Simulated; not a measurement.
A plane-wave DFT run (scalar-relativistic PAW potentials unless the input names others): input and command.

```yaml
crystal:
  lattice:
    - [4.1503387815, 0.0, 0.0]
    - [0.0, 4.1503387815, 0.0]
    - [0.0, 0.0, 4.1503387815]
  atoms:
    - { symbol: Sr, position: [0.0, 0.0, 0.0] }
    - { symbol: Hf, position: [0.5, 0.5, 0.5] }
    - { symbol: O, position: [0.5, 0.5, 0.0] }
    - { symbol: O, position: [0.0, 0.5, 0.5] }
    - { symbol: O, position: [0.5, 0.0, 0.5] }
kpoints:
  mp_grid: { grid: [6, 6, 6], shift: [0.5, 0.5, 0.5] }
hamiltonian:
  xc: rpbe
scf:
  occupations: { method: gaussian, width: 0.02 }
output:
  forces: true
  eigenvalues: true
  stress: true
```

```bash
dft run input.yaml --threads 4 --pin off --max-ram 9216MiB --backend cpu --events-out ev --progress --plain --runs-dir out
```

Abridged log:
```
Pseudopotentials: kind: paw
Pseudopotential: Sr, paw, valence charge 10, recommended cutoff 420 eV (normal)
Pseudopotential: Hf, paw, valence charge 26, recommended cutoff 420 eV (normal)
Pseudopotential: O, paw, valence charge 6, recommended cutoff 420 eV (normal)
Functional definition: RPBE
Crystal: 5 atoms, lattice volume = 71.491 Å³
Basis set: ecut = 420 eV, 1365 PW (Γ), exchange–correlation on 60×60×60 points (8 copies of the dense FFT grid, shifted against one another)
Bands: 33, of which v1, the nominal top of the filled ones, is band 27 counted from 1 (26 counted from 0)
Symmetry: 48 space group operations
Space group: Pm-3m (ITA 221), of the structure as read, at distance tolerance 4.2e-5 Å
k-points: 10 of 216
Initial density: superposition of atomic densities (neutral atoms: chi_scale 0, normalization atom), corrected by the library's trained network
Initial wavefunctions: pseudopotential atomic-orbital guess
Functional: x = rpbe, c = pbe(β = 0.06672455)
SCF iter   1: F=—  HF=-21001.209073 eV  |F-HF|=—  |Δ(HF+E_count)|=         —  Δρ=4.55e-3  dr2=1.64e-2  ethr=1.77e-3  ⟨swp⟩=7.6  Hψ=1498  notcnv=0
SCF iter   2: F=—  HF=-21001.214407 eV  |F-HF|=—  |Δ(HF+E_count)|=   5.33e-3  Δρ=2.65e-3  dr2=2.41e-3  ethr=3.03e-5  ⟨swp⟩=2.8  Hψ=598  notcnv=0  defer=18
SCF iter   3: F=—  HF=-21001.214286 eV  |F-HF|=—  |Δ(HF+E_count)|=   1.21e-4  Δρ=1.09e-3  dr2=5.91e-4  ethr=4.46e-6  ⟨swp⟩=2.1  Hψ=508  notcnv=0  defer=18
SCF iter   4: F=—  HF=-21001.214470 eV  |F-HF|=—  |Δ(HF+E_count)|=   1.85e-4  Δρ=4.64e-4  dr2=1.76e-4  ethr=1.09e-6  ⟨swp⟩=2.0  Hψ=398  notcnv=0  defer=18
SCF iter   5: F=—  HF=-21001.214484 eV  |F-HF|=—  |Δ(HF+E_count)|=   1.37e-5  Δρ=2.63e-4  dr2=6.91e-5  ethr=3.26e-7  ⟨swp⟩=2.1  Hψ=504  notcnv=0  defer=18
SCF iter   6: F=—  HF=-21001.214527 eV  |F-HF|=—  |Δ(HF+E_count)|=   4.34e-5  Δρ=1.04e-4  dr2=1.32e-5  ethr=1.28e-7  ⟨swp⟩=2.0  Hψ=402  notcnv=0  defer=18
SCF iter   7: F=—  HF=-21001.214530 eV  |F-HF|=—  |Δ(HF+E_count)|=   2.71e-6  Δρ=1.81e-5  dr2=2.77e-7  ethr=2.45e-8  ⟨swp⟩=2.0  Hψ=532  notcnv=0  defer=18
SCF iter   8: F=-21001.214530 eV  HF=-21001.214530 eV  |F-HF|=1.36e-8  |Δ(HF+E_count)|=   2.88e-7  Δρ=4.98e-6  dr2=2.24e-8  ethr=1.85e-10  ⟨swp⟩=9.9  Hψ=1564  notcnv=0
SCF 1 converged in 8 iterations: F = -21001.214530 eV  dr2 = 2.24e-8
SCF converged after 8 iterations
Free energy (F): -21001.214530 eV
Harris-Foulkes:  -21001.214530 eV  (|F-HF|=1.36e-8)
Internal energy: -21001.214530 eV  (E = F + TS)
E sigma→0 (E₀):  -21001.214530 eV
Fermi energy:    12.830749 eV
--- Forces (eV/Å), atoms counted from 1 ---
  atom   1  Sr     0.00000000     0.00000000     0.00000000
  atom   2  Hf     0.00000000     0.00000000     0.00000000
  atom   3  O      0.00000000     0.00000000     0.00000000
  atom   4  O      0.00000000     0.00000000     0.00000000
  atom   5  O      0.00000000     0.00000000     0.00000000
--- Stress (GPa, compression-positive) ---
        3.850512       0.000000       0.000000
        0.000000       3.850512       0.000000
        0.000000       0.000000       3.850512
  P = ⅓ Tr σ = 3.8505 GPa (38.505 kbar)
```

Apart from outputs, empty bands and the relaxation, which only the reference makes, the input differs from a reference run on usual settings in hamiltonian.xc: "pbe" → "rpbe"; kpoints.mp_grid.shift: not typed → [0.5, 0.5, 0.5]; basis.ecutwfc: 420 → not typed. The reference, at the same geometry, ended its own course with pressure 0.01 GPa, largest force 0.000 eV/Å, gap on the mesh 3.77 eV. This run converged in 8 SCF iterations with a total energy on another zero, pressure 3.85 GPa, largest force 0.000 eV/Å, gap on the mesh 4.24 eV.

Time: 0.79 s on 4 threads of Arm Neoverse V1, on a shared host, peak memory 0.35 GiB.